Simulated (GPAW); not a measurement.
Runs of GPAW 26.7.0 on SnS. It takes space group F-43m (No. 216, cubic). Conventional cell: a = 6.530 Å, b = 6.530 Å, c = 6.530 Å, α = 90.00°, β = 90.00°, γ = 90.00°. Sn (site symmetry -43m) is surrounded by 4 S at 2.83 Å. Around S (site symmetry -43m) lie 4 Sn at 2.83 Å. Measurements of this composition are mostly on another form, of space group No. 62.

```csv
level,potentials or basis,cell,smearing,gap on the mesh (eV),pressure (GPa)
RPBE,"the program's PAW data sets (release 1.2.1) made for this functional, pw",as given,gaussian 0.05 eV,0.50,1.1
PBE,"GPAW PAW data sets (gpaw-data 1.2.1), pw",as given,gaussian 0.1 eV,0.39,-0.2
RPBE+D3(BJ),"the program's PAW data sets (release 1.2.1) made for this functional, pw","atoms moved at random, drawn with an rms of 0.02 Å",fermi-dirac 0.1 eV,0.48,(a)
PBEsol,"PAW data sets generated in the run's folder for this functional, pw",as given,gaussian 0.05 eV,(b),-1.9
```

Alike in all rows: task single point; no spin polarisation; k mesh 7 × 7 × 7; cutoff (eV) 600.

Problem. Estimate the missing entries.

Solution. (a) -2.1; (b) 0.31.

Caveats: spin-orbit coupling is left out, which moves the levels of the heavy elements; an odd mesh through Γ misses points on the zone boundary, where band edges often lie.

A k mesh can miss the band edges, and the runs leave out spin-orbit coupling on Sn.

Wall time of the runs with 2 atoms in the input: PBE single point, 18 s; RPBE single point, 20 s; PBEsol single point, 21 s; RPBE+D3(BJ) single point, 2.7 min. They ran on one thread of Arm Neoverse V1. Each time covers all that its run computed. The hosts were shared, so the times are rough.
